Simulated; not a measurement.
**Bands of Ga$_{2}$Pt**

```yaml
crystal:
  lattice:
    - [0.00000, 2.96792, 2.96792]
    - [2.96792, 0.00000, 2.96792]
    - [2.96792, 2.96792, 0.00000]
  atoms:
    - { symbol: Ga, position: [0.75000, 0.75000, 0.75000] }
    - { symbol: Ga, position: [0.25000, 0.25000, 0.25000] }
    - { symbol: Pt, position: [0.00000, 0.00000, 0.00000] }
```

Atoms are numbered in the order listed.

Structure from Materials Project entry mp-22095 (possibly hypothetical), not relaxed further.

Spin–orbit coupling is left out, though it moves levels of the heavy atoms by tenths of an eV or more.

Level of theory: DFT, r2SCAN, all-electron LAPW, scalar-relativistic.

Settings: a Γ-centred 11×11×11 k mesh, Fermi–Dirac smearing of 0.03 eV, basis error target 1 meV/atom, no spin polarisation.

Points in fractions of the reciprocal vectors of this cell: Γ (0, 0, 0), X (0.5, 0, 0.5), U (0.625, 0.25, 0.625), K (0.375, 0.375, 0.75), L (0.5, 0.5, 0.5), W (0.5, 0.25, 0.75). The path joins them by straight lines in the order Γ–X–U–K–Γ–L–W–X; legs that retrace an earlier one aren't tabulated. Energies are in eV from the Fermi level.

Metal or insulator at this level of theory?

No gap opens: metallic or semimetallic.

Tabulate bands 40 to 45, counted from the lowest band of the run, along the path.


```tsv
k (1/Å)	point	band 40	band 41	band 42	band 43	band 44	band 45
0.00	Γ	-3.45	0.48	5.41	5.41	5.41	5.49
0.26		-3.42	0.89	2.96	2.96	3.38	5.77
0.53		-3.35	0.24	0.78	0.78	1.59	4.93
0.79		-3.27	-2.20	-0.98	-0.98	2.02	4.62
1.06	X	-3.24	-2.98	-1.86	-1.86	2.15	4.56
1.15		-3.29	-3.13	-1.86	-1.76	2.27	4.67
1.25		-3.47	-3.41	-1.88	-1.50	2.54	5.02
1.34		-3.55	-3.29	-1.95	-1.13	2.82	5.66
1.43	U	-3.68	-3.03	-2.06	-0.69	3.05	6.53
1.59		-3.50	-2.97	-2.18	-0.57	3.65	6.63
1.76		-3.32	-3.03	-2.24	-0.59	4.74	5.25
1.92		-3.50	-2.97	-2.18	-0.57	3.65	6.63
2.08	K	-3.68	-3.03	-2.06	-0.69	3.05	6.53
2.36		-3.80	-2.46	-1.89	0.94	3.62	5.89
2.64		-3.36	-0.98	-0.30	2.84	3.85	4.43
2.92		-3.46	0.78	2.14	3.27	4.67	5.57
3.20	Γ	-3.45	0.48	5.41	5.41	5.41	5.49
3.43		-3.49	0.69	2.76	4.12	4.12	6.07
3.66		-3.53	-0.74	2.40	2.82	2.82	5.26
3.89		-3.43	-2.71	1.77	1.77	3.14	4.66
4.12	L	-3.32	-3.32	1.35	1.35	3.43	4.45
4.31		-3.35	-3.30	0.37	1.01	3.46	5.05
4.49		-3.35	-3.20	-1.09	0.20	3.94	5.24
4.68		-3.32	-3.03	-2.24	-0.59	4.74	5.25
4.87	W	-3.15	-2.91	-2.91	-0.93	5.25	5.25
5.00		-3.20	-3.15	-2.58	-1.01	4.04	6.41
5.13		-3.43	-3.14	-2.25	-1.25	3.06	5.41
5.27		-3.45	-3.12	-1.97	-1.61	2.39	4.77
5.40	X	-3.24	-2.98	-1.86	-1.86	2.15	4.56
```

The run behind this (3 atoms in its input) took 86 s (wall time) on one thread (processor not recorded). The program was a development build.
